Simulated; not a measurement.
# AlNi: what the functional changes

How much do pressure and electronic structure of AlNi hang on the functional? The cell is held and solved under LDA, PBEsol, r²SCAN.

Method: DFT, scalar-relativistic, functionals as named in each step.

## (1) The structure to begin with

Symmetry: Pm-3m, No. 221, cubic system. Conventional cell: a = 2.881 Å, b = 2.881 Å, c = 2.881 Å, α = 90.00°, β = 90.00°, γ = 90.00°. Al (site symmetry m-3m) is surrounded by 8 Ni at 2.50 Å. Ni (site symmetry m-3m) is surrounded by 8 Al at 2.50 Å.

Structure file:

```
Al Ni
1.0
     2.88100    0.00000    0.00000
     0.00000    2.88100    0.00000
     0.00000    0.00000    2.88100
Al Ni
1 1
Direct
  0.00000 0.00000 0.00000
  0.50000 0.50000 0.50000
```

Atoms are numbered in the order of the input: Al1, Ni2.

## (2) LDA, LAPW

input.yaml

```yaml
crystal:
  lattice:
    - [2.881, 0.0, 0.0]
    - [0.0, 2.881, 0.0]
    - [0.0, 0.0, 2.881]
  atoms:
    - { symbol: Al, position: [0.0, 0.0, 0.0] }
    - { symbol: Ni, position: [0.5, 0.5, 0.5], spin: 1.5 }
magnetization:
  spin_polarized: true
kpoints:
  mp_grid: { grid: [13, 13, 13] }
  band_path:
    path:
      - [0.0, 0.0, 0.0]
      - [0.0, 0.5, 0.0]
      - [0.5, 0.5, 0.0]
      - [0.0, 0.0, 0.0]
      - [0.5, 0.5, 0.5]
      - [0.0, 0.5, 0.0]
      - [0.5, 0.5, 0.5]
      - [0.5, 0.5, 0.0]
    npoints: 5
scf:
  occupations: { method: fermi_dirac, width: 0.05 }
hamiltonian:
  xc: lda
  pseudopotentials: { kind: all_electron, lapw: { basis_error: 0.0005 } }
output:
  forces: true
  stress: true
  eigenvalues: true
```

The program printed (excerpt; [...] marks lines left out):

```text
LAPW: plane waves up to 8.542 Å⁻¹, error target 5.0e-4 eV per atom; small_component_spin mean_spin; Al in spheres of 1.148 Å, 11 of its electrons in bands, Dirac shells []; Ni in spheres of 1.347 Å, 18 of its electrons in bands, Dirac shells []
[...]
Pseudopotentials: kind: all_electron
Pseudopotential: Al, LAPW, valence charge 11, Koelling and Harmon's equation, gaussian nucleus
Pseudopotential: Ni, LAPW, valence charge 18, Koelling and Harmon's equation, gaussian nucleus
Functional definition: SPW92
[...]
Crystal: 2 atoms, lattice volume = 23.913 Å³
Basis set: ecut = 277.9995369013516 eV, 251 PW (Γ), exchange–correlation at level 2
Bands: 20, of which v1, the nominal top of the filled ones, is band 15 counted from 1 (14 counted from 0)
Symmetry: 48 space group operations
Space group: Pm-3m (ITA 221), of the structure as read, at distance tolerance 2.9e-5 Å
Magnetic group: BNS 221.92 (UNI 1594), of the structure as read, at distance tolerance 2.9e-5 Å
k-points: 84 of 2197
[...]
Starting moments: Σ|m| = 1.5 μB on 1 of 2 sites
[...]
SCF iter   1: F=—  HF=-47901.335295 eV  |F-HF|=—  |Δ(HF+E_count)|=         —  Δρ=5.48e-2 (↑3.44e-2 ↓5.48e-2)  dr2=4.75e-1  dr2_m=3.91e-1  M=0.096 μB ∫|m|=0.172 μB  β_m=0.30  ethr=1.64e-3  ⟨swp⟩=2.0  Hψ=23283  notcnv=0
[...]
SCF iter  10: F=-47900.971018 eV  HF=-47900.971018 eV  |F-HF|=8.73e-11  |Δ(HF+E_count)|=  1.67e-10  Δρ=1.15e-7 (↑8.85e-8 ↓1.15e-7)  dr2=4.96e-12  dr2_m=1.43e-12  M=-0.000 μB ∫|m|=0.000 μB  ethr=1.26e-12  ⟨swp⟩=2.0  Hψ=8814  notcnv=0
[...]
WARN: the starting moments were not kept: the SCF closed with an absolute magnetisation of 1.6e-6 μB, where they sum to 1.5 μB in size (1 site). That is at most 0.1 of that sum. Measured as dr2_m measures the in/out step, that magnetisation stands 8.2e-14 eV from none, at or under the [...]
NSCF: frozen V_eff on 36 k-points
SCF converged after 10 iterations
Magnetization: -0.0000 μB (14.5000 up, 14.5000 down)
Absolute magnetization: 0.0000 μB (∫|ρ↑−ρ↓|)
Spin contamination: 0.0000 ħ² per cell (⟨S²⟩ above its minimum at these occupations)
Per-site moments (μB) at R_I (Å): [(-2.4203154680435546e-7, 1.148363030030082), (3.4051470976237397e-7, 1.3466561210942023)]
Free energy (F): -47900.971018 eV
[...]
E sigma→0 (E₀):  -47900.968575 eV
Entropy (-TS):   -0.004886 eV (-2.443 meV/atom)
Fermi energy:    14.988524 eV
[...]
--- Forces (eV/Å), atoms counted from 1 ---
  atom   1  Al    -0.00000000     0.00000000     0.00000000
  atom   2  Ni     0.00000000    -0.00000000     0.00000000
[...]
--- Stress (GPa, compression-positive) ---
       -8.660525       0.000000       0.000000
        0.000000      -8.660525       0.000000
        0.000000       0.000000      -8.660525
  P = ⅓ Tr σ = -8.6605 GPa (-86.605 kbar)
--- Band table (eV; the first three rows and the last of 168) ---
  k-point 0 ↑: bands = ["-87.4798", "-87.0620", "-49.2594", "-49.2594", "-49.2594", "-48.3099", "-48.3099", "-48.3099", "3.8869", "11.7559", "11.7559", "13.4517", "13.4517", "13.4517", "20.4414", "20.4414", "20.4414", "23.2314", "23.2314", "28.4930"]
[...]
```

Wall time 18 s (1 thread, shared host).

Read from it: pressure -8.66 GPa; no gap; the start moments died away.

## (3) LDA, PAW

Edit input.yaml of step 2 so:

```diff
@@ -27,3 +27,3 @@
   xc: lda
-  pseudopotentials: { kind: all_electron, lapw: { basis_error: 0.0005 } }
+  pseudopotentials: { kind: paw }
 output:
@@ -32 +32,2 @@
   eigenvalues: true
+  efg: { contact_densities: true }
```

The program printed (excerpt; [...] marks lines left out):

```text
[...]
Pseudopotentials: kind: paw
Pseudopotential: Al, paw, valence charge 3, recommended cutoff 420 eV (normal)
Pseudopotential: Ni, paw, valence charge 18, recommended cutoff 420 eV (normal)
[... 1 set-up line as earlier in the session ...]
[...]
Crystal: 2 atoms, lattice volume = 23.913 Å³
Basis set: ecut = 420 eV, 461 PW (Γ)
Bands: 16, of which v1, the nominal top of the filled ones, is band 11 counted from 1 (10 counted from 0)
[... 2 set-up lines as earlier in the session ...]
Magnetic group: BNS 221.92 (UNI 1594), of the structure as read, at distance tolerance 2.9e-5 Å
k-points: 84 of 2197
[...]
Starting moments: Σ|m| = 1.5 μB on 1 of 2 sites
[...]
SCF iter   1: F=—  HF=-6286.600913 eV  |F-HF|=—  |Δ(HF+E_count)|=         —  Δρ=1.53e-1 (↑1.53e-1 ↓8.82e-2)  dr2=8.09e-1  dr2_m=3.11e0  M=0.213 μB ∫|m|=0.257 μB  β_m=0.30  ethr=3.10e-3  ⟨swp⟩=4.4  Hψ=11893  notcnv=0
[...]
WARN: the starting moments were not kept: the SCF closed with an absolute magnetisation of 2.1e-6 μB, where they sum to 1.5 μB in size (1 site). That is at most 0.1 of that sum. Measured as dr2_m measures the in/out step, that magnetisation stands 4.0e-12 eV from none, at or under the [...]
--- Forces (eV/Å), atoms counted from 1 ---
  atom   1  Al    -0.00000000    -0.00000000     0.00000000
  atom   2  Ni     0.00000000     0.00000000    -0.00000000
[...]
--- Stress (GPa, compression-positive) ---
       -8.582334       0.000000       0.000000
        0.000000      -8.582334       0.000000
        0.000000       0.000000      -8.582334
  P = ⅓ Tr σ = -8.5823 GPa (-85.823 kbar)
--- PAW observables at the nuclei: V_zz in 10²¹ V/m², potentials from the cell's mean, atoms counted from 1 ---
  atom   1  Al V_zz =    -0.000000   η = 0.0000   by run symmetry: forbidden
            electrostatic potential = -1235.727246 V   contact ρ = 9983.061442 e/Å³   contact ρ_s (e/Å³): all electrons -0.000002, valence -0.000002
  atom   2  Ni V_zz =    -0.000000   η = 0.0000   by run symmetry: forbidden
            electrostatic potential = -3572.401265 V   contact ρ = 129696.598906 e/Å³   contact ρ_s (e/Å³): all electrons -0.000001, valence +0.000002
--- Band table (eV; the first three rows and the last of 168) ---
  k-point 0 ↑: bands = ["-88.8428", "-49.6743", "-49.6743", "-49.6743", "2.5308", "10.3976", "10.3976", "12.0938", "12.0938", "12.0938", "19.0955", "19.0955", "19.0955", "21.8251", "21.8251", "27.1418"]
[...]
```

Run time: 4.5 s. Hardware: 1 thread, shared host.

Result: pressure -8.58 GPa; no gap; the start moments died away.

## (4) PBEsol, LAPW

Edit input.yaml of step 3 so:

```diff
@@ -26,4 +26,4 @@
 hamiltonian:
-  xc: lda
-  pseudopotentials: { kind: paw }
+  xc: pbesol
+  pseudopotentials: { kind: all_electron, lapw: { basis_error: 0.0005 } }
 output:
@@ -32,2 +32 @@
   eigenvalues: true
-  efg: { contact_densities: true }
```

The program printed (excerpt; [...] marks lines left out):

```text
LAPW: plane waves up to 8.533 Å⁻¹, error target 5.0e-4 eV per atom; small_component_spin mean_spin; Al in spheres of 1.148 Å, 11 of its electrons in bands, Dirac shells []; Ni in spheres of 1.347 Å, 18 of its electrons in bands, Dirac shells []
[...]
[... 3 set-up lines as earlier in the session ...]
Functional definition: PBEsol
[...]
Crystal: 2 atoms, lattice volume = 23.913 Å³
Basis set: ecut = 277.4405847522807 eV, 251 PW (Γ), exchange–correlation at level 2
Bands: 20, of which v1, the nominal top of the filled ones, is band 15 counted from 1 (14 counted from 0)
[... 2 set-up lines as earlier in the session ...]
Magnetic group: BNS 221.92 (UNI 1594), of the structure as read, at distance tolerance 2.9e-5 Å
k-points: 84 of 2197
[...]
WARN: the starting moments were not kept: the SCF closed with an absolute magnetisation of 2.5e-6 μB, where they sum to 1.5 μB in size (1 site). That is at most 0.1 of that sum. Measured as dr2_m measures the in/out step, that magnetisation stands 1.2e-13 eV from none, at or under the [...]
NSCF: frozen V_eff on 36 k-points
SCF converged after 10 iterations
Magnetization: -0.0000 μB (14.5000 up, 14.5000 down)
Absolute magnetization: 0.0000 μB (∫|ρ↑−ρ↓|)
Spin contamination: 0.0000 ħ² per cell (⟨S²⟩ above its minimum at these occupations)
Per-site moments (μB) at R_I (Å): [(1.1846940406456952e-7, 1.1479670036857532), (2.6452893564510305e-7, 1.347052147438531)]
Free energy (F): -47944.047993 eV
[...]
E sigma→0 (E₀):  -47944.045576 eV
Entropy (-TS):   -0.004834 eV (-2.417 meV/atom)
Fermi energy:    15.189324 eV
[...]
--- Forces (eV/Å), atoms counted from 1 ---
  atom   1  Al    -0.00000000     0.00000000    -0.00000000
  atom   2  Ni     0.00000000    -0.00000000    -0.00000000
[...]
--- Stress (GPa, compression-positive) ---
       -3.385458      -0.000000       0.000000
       -0.000000      -3.385458      -0.000000
        0.000000      -0.000000      -3.385458
  P = ⅓ Tr σ = -3.3855 GPa (-33.855 kbar)
--- Band table (eV; the first three rows and the last of 168) ---
[... band rows left out ...]
[...]
```

Wall time 19 s (1 thread, shared host).

This run gives: pressure -3.39 GPa; no gap; the start moments died away.

## (5) PBEsol, PAW

Edit input.yaml of step 4 so:

```diff
@@ -27,3 +27,3 @@
   xc: pbesol
-  pseudopotentials: { kind: all_electron, lapw: { basis_error: 0.0005 } }
+  pseudopotentials: { kind: paw }
 output:
@@ -32 +32,2 @@
   eigenvalues: true
+  efg: { contact_densities: true }
```

The program printed (excerpt; [...] marks lines left out):

```text
[...]
[... 4 set-up lines as earlier in the session ...]
[...]
Crystal: 2 atoms, lattice volume = 23.913 Å³
Basis set: ecut = 420 eV, 461 PW (Γ), exchange–correlation on 40×40×40 points (8 copies of the dense FFT grid, shifted against one another)
Bands: 16, of which v1, the nominal top of the filled ones, is band 11 counted from 1 (10 counted from 0)
[... 2 set-up lines as earlier in the session ...]
Magnetic group: BNS 221.92 (UNI 1594), of the structure as read, at distance tolerance 2.9e-5 Å
k-points: 84 of 2197
[...]
Starting moments: Σ|m| = 1.5 μB on 1 of 2 sites
[...]
WARN: the starting moments were not kept: the SCF closed with an absolute magnetisation of 1.9e-7 μB, where they sum to 1.5 μB in size (1 site). That is at most 0.1 of that sum. Measured as dr2_m measures the in/out step, that magnetisation stands 1.8e-14 eV from none, at or under the [...]
--- Forces (eV/Å), atoms counted from 1 ---
  atom   1  Al    -0.00000000     0.00000000     0.00000000
  atom   2  Ni     0.00000000    -0.00000000    -0.00000000
[...]
--- Stress (GPa, compression-positive) ---
       -3.343727       0.000000      -0.000000
       -0.000000      -3.343727       0.000000
        0.000000       0.000000      -3.343727
  P = ⅓ Tr σ = -3.3437 GPa (-33.437 kbar)
--- PAW observables at the nuclei: V_zz in 10²¹ V/m², potentials from the cell's mean, atoms counted from 1 ---
  atom   1  Al V_zz =    -0.000000   η = 0.0000   by run symmetry: forbidden
            electrostatic potential = -1235.548236 V   contact ρ = 10041.401968 e/Å³   contact ρ_s (e/Å³): all electrons +0.000001, valence +0.000001
  atom   2  Ni V_zz =    +0.000000   η = 0.0000   by run symmetry: forbidden
            electrostatic potential = -3572.465838 V   contact ρ = 130126.622828 e/Å³   contact ρ_s (e/Å³): all electrons -0.000001, valence -0.000000
--- Band table (eV; the first three rows and the last of 168) ---
  k-point 0 ↑: bands = ["-89.1471", "-49.6951", "-49.6951", "-49.6951", "2.6943", "10.6073", "10.6073", "12.3199", "12.3199", "12.3199", "19.3210", "19.3210", "19.3210", "21.9663", "21.9663", "27.5363"]
[...]
```

Run time: 4.7 s. Hardware: 1 thread, shared host.

Read from it: pressure -3.34 GPa; no gap; the start moments died away.

## (6) r²SCAN, LAPW

Edit input.yaml of step 5 so:

```diff
@@ -26,4 +26,4 @@
 hamiltonian:
-  xc: pbesol
-  pseudopotentials: { kind: paw }
+  xc: r2scan
+  pseudopotentials: { kind: all_electron, lapw: { basis_error: 0.0005 } }
 output:
@@ -32,2 +32 @@
   eigenvalues: true
-  efg: { contact_densities: true }
```

The program printed (excerpt; [...] marks lines left out):

```text
LAPW: plane waves up to 8.531 Å⁻¹, error target 5.0e-4 eV per atom; small_component_spin mean_spin; Al in spheres of 1.148 Å, 11 of its electrons in bands, Dirac shells []; Ni in spheres of 1.347 Å, 18 of its electrons in bands, Dirac shells []
[...]
[... 3 set-up lines as earlier in the session ...]
Functional definition: r2SCAN
[...]
Crystal: 2 atoms, lattice volume = 23.913 Å³
Basis set: ecut = 277.28123190943325 eV, 251 PW (Γ), exchange–correlation at level 3
Bands: 20, of which v1, the nominal top of the filled ones, is band 15 counted from 1 (14 counted from 0)
[... 2 set-up lines as earlier in the session ...]
Magnetic group: BNS 221.92 (UNI 1594), of the structure as read, at distance tolerance 2.9e-5 Å
k-points: 84 of 2197
[...]
WARN: the starting moments were not kept: the SCF closed with an absolute magnetisation of 3.5e-7 μB, where they sum to 1.5 μB in size (1 site). That is at most 0.1 of that sum. Measured as dr2_m measures the in/out step, that magnetisation stands 1.3e-14 eV from none, at or under the [...]
NSCF: frozen V_eff on 36 k-points
this state was not tested for a lower state beside it, because the mixer in use, unlike msr1, does not test its closes by its own steps (another_mixer; see scf.mixing.algorithm and scf.lower_state_search)
SCF converged after 16 iterations
Magnetization: 0.0000 μB (14.5000 up, 14.5000 down)
Absolute magnetization: 0.0000 μB (∫|ρ↑−ρ↓|)
Spin contamination: 0.0000 ħ² per cell (⟨S²⟩ above its minimum at these occupations)
Per-site moments (μB) at R_I (Å): [(-1.8871849860602197e-8, 1.1477483567787246), (1.8125849265970828e-7, 1.3472707943455597)]
Free energy (F): -48001.587106 eV
[...]
E sigma→0 (E₀):  -48001.584848 eV
Entropy (-TS):   -0.004518 eV (-2.259 meV/atom)
Fermi energy:    15.181565 eV
[...]
--- Forces (eV/Å), atoms counted from 1 ---
  atom   1  Al    -0.00000000     0.00000000     0.00000000
  atom   2  Ni     0.00000000    -0.00000000     0.00000000
[...]
--- Stress (GPa, compression-positive) ---
       -3.122957       0.000000       0.000000
        0.000000      -3.122957      -0.000000
        0.000000      -0.000000      -3.122957
  P = ⅓ Tr σ = -3.1230 GPa (-31.230 kbar)
--- Band table (eV; the first three rows and the last of 168) ---
[... band rows left out ...]
[...]
```

Run time: 33 s. Hardware: 1 thread, shared host.

Result: pressure -3.12 GPa; no gap; the start moments died away.

## (7) r²SCAN, PAW

Edit input.yaml of step 6 so:

```diff
@@ -27,3 +27,3 @@
   xc: r2scan
-  pseudopotentials: { kind: all_electron, lapw: { basis_error: 0.0005 } }
+  pseudopotentials: { kind: paw }
 output:
@@ -32 +32,2 @@
   eigenvalues: true
+  efg: { contact_densities: true }
```

The program printed (excerpt; [...] marks lines left out):

```text
[...]
[... 1 set-up line as earlier in the session ...]
Pseudopotential: Al, paw, valence charge 3, recommended cutoff 500 eV (meta_gga)
Pseudopotential: Ni, paw, valence charge 18, recommended cutoff 500 eV (meta_gga)
[... 1 set-up line as earlier in the session ...]
[...]
Crystal: 2 atoms, lattice volume = 23.913 Å³
Basis set: ecut = 500 eV, 619 PW (Γ), exchange–correlation on 96×96×96 points (64 copies of the dense FFT grid, shifted against one another)
Bands: 16, of which v1, the nominal top of the filled ones, is band 11 counted from 1 (10 counted from 0)
[... 2 set-up lines as earlier in the session ...]
Magnetic group: BNS 221.92 (UNI 1594), of the structure as read, at distance tolerance 2.9e-5 Å
k-points: 84 of 2197
[...]
Starting moments: Σ|m| = 1.5 μB on 1 of 2 sites
[...]
WARN: the starting moments were not kept: the SCF closed with an absolute magnetisation of 1.0e-5 μB, where they sum to 1.5 μB in size (1 site). That is at most 0.1 of that sum. Measured as dr2_m measures the in/out step, that magnetisation stands 2.7e-10 eV from none, at or under the [...]
--- Forces (eV/Å), atoms counted from 1 ---
  atom   1  Al    -0.00000000     0.00000000     0.00000000
  atom   2  Ni    -0.00000000     0.00000000    -0.00000000
[...]
--- Stress (GPa, compression-positive) ---
       -3.228414      -0.000000       0.000000
       -0.000000      -3.228414       0.000000
       -0.000000       0.000000      -3.228414
  P = ⅓ Tr σ = -3.2284 GPa (-32.284 kbar)
--- PAW observables at the nuclei: V_zz in 10²¹ V/m², potentials from the cell's mean, atoms counted from 1 ---
  atom   1  Al V_zz =    +0.000000   η = 0.0000   by run symmetry: forbidden
            electrostatic potential = -1234.993392 V   contact ρ = 10064.796496 e/Å³   contact ρ_s (e/Å³): all electrons +0.000003, valence +0.000002
  atom   2  Ni V_zz =    -0.000000   η = 0.0000   by run symmetry: forbidden
            electrostatic potential = -3573.066796 V   contact ρ = 130279.273560 e/Å³   contact ρ_s (e/Å³): all electrons +0.000063, valence +0.000089
--- Band table (eV; the first three rows and the last of 168) ---
  k-point 0 ↑: bands = ["-93.1014", "-52.0249", "-52.0249", "-52.0249", "2.0977", "10.4964", "10.4964", "12.2554", "12.2554", "12.2554", "19.7068", "19.7068", "19.7068", "22.2340", "22.2340", "28.8308"]
[...]
```

Run time: 12 s. Hardware: 1 thread, shared host.

Read from it: pressure -3.23 GPa; no gap; the start moments died away.

## (8) Comparison

| run | pressure (GPa) | SCF cycles, all passes | time |
| --- | --- | --- | --- |
| LDA, LAPW | -8.66 | 10 | 18 s |
| LDA, PAW | -8.58 | 10 | 4.5 s |
| PBEsol, LAPW | -3.39 | 10 | 19 s |
| PBEsol, PAW | -3.34 | 11 | 4.7 s |
| r²SCAN, LAPW | -3.12 | 16 | 33 s |
| r²SCAN, PAW | -3.23 | 19 | 12 s |

## (9) What came out

| quantity | value |
| --- | --- |
| pressure, LDA (LAPW) | -8.66 GPa |
| pressure, PBEsol (LAPW) | -3.39 GPa |
| pressure, r²SCAN (LAPW) | -3.12 GPa |

What this shows: At the same cell the pressure rises in the order LDA (-8.7 GPa) < PBEsol (-3.4 GPa) < r²SCAN (-3.1 GPa) (LAPW): the lower it is, the smaller the cell that the functional wants. Over the pairs set side by side here (LDA, PBEsol, r²SCAN), PAW stays within 0.11 GPa of LAPW.
